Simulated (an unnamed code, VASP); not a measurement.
# One calculation of Na2S, two programs

```
CELL_PARAMETERS angstrom
3.28363 3.28363 0.00000
-3.28363 3.28363 0.00000
0.09287 0.09287 6.56725
ATOMIC_POSITIONS crystal
Na 0.99857 0.50000 0.75008
Na 0.50143 0.00000 0.74992
Na 0.49857 0.00000 0.25008
Na 0.00143 0.50000 0.24992
S 0.00000 0.00000 0.00000
S 0.50000 0.50000 0.50000
```

Change from the starting cell: shear of c along a, cell held, atoms relaxed: +2.0 %.

Alike in both runs: functional PBE; k mesh 6 × 6 × 4; occupations gaussian, width 0.02 eV; no spin polarisation.

The unnamed code relaxed the structure, and its values are those at the end. VASP's run is a single point on that final structure, the one shown.

|  | VASP | unnamed code |
| --- | --- | --- |
| version | VASP 6.6.1 | unnamed code |
| potentials or method | VASP PAW PBE potentials, release 64 (Na_pv, S) | scalar-relativistic, plane waves, PAW |
| plane-wave cutoff (eV) | 520 | 420 |
| valence electrons in the cell | 40 | 48 |

```csv
,VASP,unnamed code,unnamed code less VASP
gap on the k mesh at the Fermi level (eV),2.42,2.42,+0.002
least direct gap on the mesh (eV),2.42,2.42,+0.002
pressure (GPa),0.0,0.0,-0.01
```

The two sets of potentials don't hold the same shells in valence. The unnamed code warned: «stress_scf_threshold_loose».
